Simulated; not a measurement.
Notes on V2Pb3O8

```yaml
crystal:
  lattice:
    - [7.74645, 0.00000, 0.00000]
    - [5.37821, 5.57515, 0.00000]
    - [5.37821, 2.28458, 5.08557]
  atoms:
    - { symbol: Pb, position: [0.00000, 0.00000, 0.00000] }
    - { symbol: O, position: [0.33500, 0.33500, 0.33500] }
    - { symbol: O, position: [0.66500, 0.66500, 0.66500] }
    - { symbol: O, position: [0.28200, 0.28200, 0.75000] }
    - { symbol: O, position: [0.75000, 0.28200, 0.28200] }
    - { symbol: O, position: [0.28200, 0.75000, 0.28200] }
    - { symbol: O, position: [0.71800, 0.71800, 0.25000] }
    - { symbol: O, position: [0.71800, 0.25000, 0.71800] }
    - { symbol: O, position: [0.25000, 0.71800, 0.71800] }
    - { symbol: Pb, position: [0.20800, 0.20800, 0.20800] }
    - { symbol: Pb, position: [0.79200, 0.79200, 0.79200] }
    - { symbol: V, position: [0.41200, 0.41200, 0.41200] }
    - { symbol: V, position: [0.58800, 0.58800, 0.58800] }
```

The numbers come from plane-wave PAW DFT: PBE, collinear spin, 420 eV, 4×4×4 Γ-centred k points, cold occupations (width 0.0577 eV). Nothing was relaxed.

The state carries no moments; the state need not be the lowest.

Task: Is there a gap, and of what kind?

Result: The gap is 2.84 eV, indirect or between spins (the least direct gap found is 3.04 eV).

Task: Is the cell too large or too small?

Result: The pressure is -1.1 GPa (compression positive), so with the atoms held at these fractions the cell would first shrink; the forces are large, so a full relaxation may end otherwise. The principal stresses -3.2, -3.2, 3.1 GPa differ, so its shape would change too.

Task: Is it stable against the elements?

Result: -1.76 eV an atom against the elements' usual phases (free molecules for gases, crystals otherwise, with no correction for O₂ or N₂), so it is bound against them; other compounds may still compete. Relaxing would lower it.

Task: Which orbitals make up the band edges?

Result: Within 0.7 eV of the edges, the states project mainly on O p (95 %) below the gap and on Pb p (63 %) and V d (22 %) above it.

Task: Which atom feels the largest force, and which way?

Result: The largest is on O2 (and as large on other atoms): 4.62 eV/Å, components (-4.12, -1.75, -1.13). It makes 180° with the line to a nearest neighbour, V12 at 1.60 Å, pointing away from it.

Origin: a database entry at a rescaled volume. Caveats: no spin-orbit coupling, which can shift this gap by tenths of an eV; forces this large suggest misplaced atoms in the database entry; atoms or cell far from equilibrium.

The run behind this (13 atoms in its input) took 82 s (wall time) on 2 threads (processor not recorded). The program was a development build.
